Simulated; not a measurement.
# Equation of state of YAs

```cif
data_structure
_symmetry_space_group_name_H-M 'Fm-3m'
_symmetry_Int_Tables_number 225
_cell_length_a 5.7860
_cell_length_b 5.7860
_cell_length_c 5.7860
_cell_angle_alpha 90.000
_cell_angle_beta 90.000
_cell_angle_gamma 90.000
_cell_volume 193.70
loop_
_atom_site_label
_atom_site_type_symbol
_atom_site_symmetry_multiplicity
_atom_site_Wyckoff_symbol
_atom_site_fract_x
_atom_site_fract_y
_atom_site_fract_z
_atom_site_occupancy
Y1 Y 4 a 0.00000 0.00000 0.00000 1
As1 As 4 b 0.50000 0.00000 0.00000 1
```

The runs use the primitive cell with vectors (0.000, 2.893, 2.893), (2.893, 0.000, 2.893), (2.893, 2.893, 0.000) Å, to which the k mesh refers.

Symmetry: Fm-3m, No. 225, cubic system. The conventional cell has a = 5.786 Å, b = 5.786 Å, c = 5.786 Å, α = 90.00°, β = 90.00°, γ = 90.00°. Y (site symmetry m-3m) is surrounded by 6 As at 2.89 Å. Around As (site symmetry m-3m) lie 6 Y at 2.89 Å.

The cell is COD entry 9008767, as deposited and not checked against the literature; nothing was relaxed.

Levels of theory: DFT, PBEsol, all-electron LAPW, scalar-relativistic; DFT, PBEsol, PAW with the program's default frozen-core files, scalar-relativistic.

For LAPW: a Γ-centred 12×12×12 k mesh, Fermi–Dirac smearing of 0.05 eV, basis error target 0.25 meV/atom, no spin polarisation. PAW takes a cutoff of 420 eV at this cell (files made with PBE, cores remade for this functional). The runs share mesh, smearing and spin set-up. Plane-wave (PAW) pressures include the program's estimate of the Pulay term.

The cell above is scaled evenly, with fractional coordinates and shape held.

| V/V(cell) | V (Å³/atom) | P, LAPW (GPa) | P, PAW (GPa) |
| --- | --- | --- | --- |
| 0.9400 | 22.760 | 3.79 | 3.79 |
| 0.9600 | 23.244 | 1.82 | 1.82 |
| 0.9800 | 23.729 | 0.04 | 0.04 |
| 0.9900 | 23.971 | -0.78 | -0.78 |
| 1.0000 | 24.213 | -1.56 | -1.56 |
| 1.0100 | 24.455 | -2.30 | -2.31 |
| 1.0200 | 24.697 | -3.01 | -3.01 |
| 1.0400 | 25.181 | -4.32 | -4.32 |
| 1.0600 | 25.666 | ? | ? |

Problem. Fill in the row V/V(cell) = 1.0600.

Solution. P, LAPW (GPa) = -5.50, P, PAW (GPa) = -5.50.

Problem. What do Birch–Murnaghan fits to the pressures give?

Solution. LAPW: V0 = 23.74 Å³/atom, B0 = 83 GPa, B0′ = 4.0; PAW: V0 = 23.74 Å³/atom, B0 = 83 GPa, B0′ = 4.0.

PAW's V0 lies 0.00 % from the all-electron value and its B0 0.0 %. Symmetry fixes shape and coordinates here, so this is the relaxed modulus.

Cost: 18 timed runs behind this (inputs of 2 atoms) needed 2.6 to 41 s of wall time each (median 12 s), on one thread of Arm Neoverse V1 or Intel Xeon 6975P-C (Granite Rapids). Launch command: `dft run input.yaml --threads 1 --pin off --max-ram 3072MiB --backend cpu --events-out ev --progress --plain --runs-dir out`. The hosts were shared, so the times are rough. The program was a development build.
